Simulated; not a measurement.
Write the native input for the program that does the following.

```yaml
Task: band structure
Functional: r2SCAN
Potentials_or_basis: all-electron LAPW, scalar-relativistic
Cutoff: 270 eV (chosen from the basis error)
Basis_error_allowed: 0.001 eV/atom
k_mesh: 12 × 12 × 12
Occupations: fermi-dirac, width 0.05 eV
Spin: no spin polarisation
```

Crystal: Pt.

```xyz
1
Lattice="0.0000 1.9609 1.9609 1.9609 0.0000 1.9609 1.9609 1.9609 0.0000" Properties=species:S:1:pos:R:3 pbc="T T T"
Pt    0.0000    0.0000    0.0000
```

The input as run:

input.yaml

```yaml
crystal:
  lattice:
    - [0.0, 1.9609, 1.9609]
    - [1.9609, 0.0, 1.9609]
    - [1.9609, 1.9609, 0.0]
  atoms:
    - { symbol: Pt, position: [0.0, 0.0, 0.0] }
kpoints:
  mp_grid: { grid: [12, 12, 12] }
  band_path:
    path:
      - [0.0, 0.0, 0.0]
      - [0.5, 0.0, 0.5]
      - [0.5, 0.25, 0.75]
      - [0.375, 0.375, 0.75]
      - [0.0, 0.0, 0.0]
      - [0.5, 0.5, 0.5]
      - [0.625, 0.25, 0.625]
      - [0.5, 0.25, 0.75]
    npoints: 6
scf:
  occupations: { method: fermi_dirac, width: 0.05 }
hamiltonian:
  xc: r2scan
  pseudopotentials: { kind: all_electron, lapw: { basis_error: 0.001 } }
output:
  forces: true
  stress: true
  eigenvalues: true
```

Potentials or basis: all-electron LAPW, scalar-relativistic.

Launch:

```sh
$ dft run input.yaml --threads 1 --pin off --max-ram 3072MiB --backend cpu --events-out ev --progress --plain --runs-dir out
```

It gave:

```json
{
  "Pressure": "4.2 GPa",
  "Band gap along the path": "none (metal or under the smearing width)"
}
```

Caveat: spin-orbit coupling is left out, which moves the levels of the heavy elements.

Run time: 14 s on 1 thread of Arm Neoverse V2, with other jobs on the host, peak memory 0.34 GiB.
